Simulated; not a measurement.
# Energy ranking of LiSi structures

Level of theory: DFT PBE, scalar-relativistic, plane waves, PAW. All cells share a 420 eV cutoff and Γ-centred k meshes spaced at most about 0.3 Å⁻¹ (about 0.25 or finer for metals, 2π included). No spin polarisation.

Formation energies are uncorrected and refer to the elements' standard structures at the same level.

These are static total energies at zero pressure. Only the structures computed here compete, so a lower one can exist. The k mesh leaves some 4 meV/atom of noise in the energy of each metallic cell.

Invented guesses and database cells were relaxed alike, and ends that match in structure were merged. ΔE counts from the first row. Coordination counts Si atoms around Li (those within 1.25 times the shortest such distance or 1.15 times the sum of covalent radii; a slash parts the counts of unlike sites). The ends were matched against large subsets of the Crystallography Open Database and the Materials Project, so a missing match doesn't prove that a structure is unreported.

```csv
#,reached from,type and space group,atoms,Å³/atom,coordination,ΔE (meV/atom),gap on mesh (eV),in databases,checks
1,a measured cell (COD),I4_1/a (No. 88),16,15.7,Li 8,0,0.00,COD,-
2,"a relaxed cell, shaken at random and relaxed again",P2_1/m (No. 11),8,15.9,Li 5/7,39,0.00,no match,-
3,CrB type (Cmcm),"CrB, Cmcm (No. 63)",4,17.3,Li 7,79,0.00,no match,no imaginary mode on a 2×2×2 q mesh
4,ordered superstructure of hcp,P-6m2 (No. 187),2,14.3,Li 6,182,0.00,no match,-
5,CuPt (L1_1) type (R-3m),"CuPt (L1_1), R-3m (No. 166)",2,14.4,Li 6,200,0.00,no match,-
6,FeSi (B20) type (P2_13),"FeSi (B20), P2_13 (No. 198)",8,14.5,Li 7,277,0.00,no match,-
7,close-packed layers stacked ABACAB,P3m1 (No. 156),6,15.3,Li 3/6,283,0.00,no match,-
8,rock salt type (Fm-3m),"rock salt, Fm-3m (No. 225)",2,16.8,Li 6,735,0.00,no match,-
```

The lowest: Space group I4_1/a (No. 88), tetragonal, a = 9.342 Å, c = 5.741 Å. Li is surrounded by 4 Si at 2.63–2.73 Å, 1 Li at 2.70 Å, 1 Si at 2.89 Å, 5 Li at 2.93–3.06 Å and 3 Si at 3.09–3.26 Å; Si has 3 Si at 2.42–2.50 Å, 4 Li at 2.63–2.73 Å, 1 Li at 2.89 Å and 3 Li at 3.09–3.26 Å. Its energy over the elements is −0.20 eV/atom. It is a structure that the Crystallography Open Database (COD) lists.

```yaml
crystal:
  lattice:
    - [-4.67093, 4.67093, 2.87066]
    - [4.67093, -4.67093, 2.87066]
    - [4.67093, 4.67093, -2.87066]
  atoms:
    - { symbol: Li, position: [0.81489, 0.76051, 0.21620] }
    - { symbol: Li, position: [0.51051, 0.79432, 0.44562] }
    - { symbol: Li, position: [0.54432, 0.59869, 0.78380] }
    - { symbol: Li, position: [0.34869, 0.06489, 0.55438] }
    - { symbol: Li, position: [0.93511, 0.48949, 0.28380] }
    - { symbol: Li, position: [0.23949, 0.45568, 0.05438] }
    - { symbol: Li, position: [0.20568, 0.65131, 0.71620] }
    - { symbol: Li, position: [0.40131, 0.18511, 0.94562] }
    - { symbol: Si, position: [0.42287, 0.33085, 0.31330] }
    - { symbol: Si, position: [0.08085, 0.26755, 0.40798] }
    - { symbol: Si, position: [0.01755, 0.10957, 0.68670] }
    - { symbol: Si, position: [0.85957, 0.67287, 0.59202] }
    - { symbol: Si, position: [0.32713, 0.91915, 0.18670] }
    - { symbol: Si, position: [0.66915, 0.98245, 0.09202] }
    - { symbol: Si, position: [0.73245, 0.14043, 0.81330] }
    - { symbol: Si, position: [0.89043, 0.57713, 0.90798] }
```

The second: Space group P2_1/m (No. 11), monoclinic, a = 5.558 Å, b = 3.794 Å, c = 6.250 Å, β = 105.8°. Li on its first site is surrounded by 5 Si at 2.63–2.66 Å, 4 Li at 2.84–2.89 Å, 2 Li at 3.07–3.21 Å and 2 Si at 3.28–3.32 Å; Li on its second site is surrounded by 7 Si at 2.71–2.94 Å, 2 Li at 2.89 Å and 4 Li at 3.07–3.21 Å; around Si on its first site lie 3 Si at 2.43–2.51 Å, 6 Li at 2.63–2.94 Å and 1 Li at 3.28 Å; Si on its second site has 3 Si at 2.42–2.51 Å, 6 Li at 2.66–2.88 Å and 1 Li at 3.32 Å. Counting Si atoms around Li, the first has Li 8 and the second has Li 5/7. The first holds Si–Si bonds in all directions (shortest 2.42 Å); the second holds Si–Si nets (shortest 2.42 Å). Cells relaxed within their symmetry can be saddle points.

```
Li Si
1.0
     5.55833    0.00000    0.00000
     0.00000    3.79412    0.00000
    -1.69894    0.00000    6.01420
Li Si
4 4
Direct
  0.61928 0.75000 0.66378
  0.32310 0.25000 0.83296
  0.38072 0.25000 0.33622
  0.67690 0.75000 0.16704
  0.12926 0.75000 0.07994
  0.87074 0.25000 0.92006
  0.87196 0.25000 0.51846
  0.12804 0.75000 0.48154
```

Some types were kept out of the candidates beforehand, so the set may lack a known form.
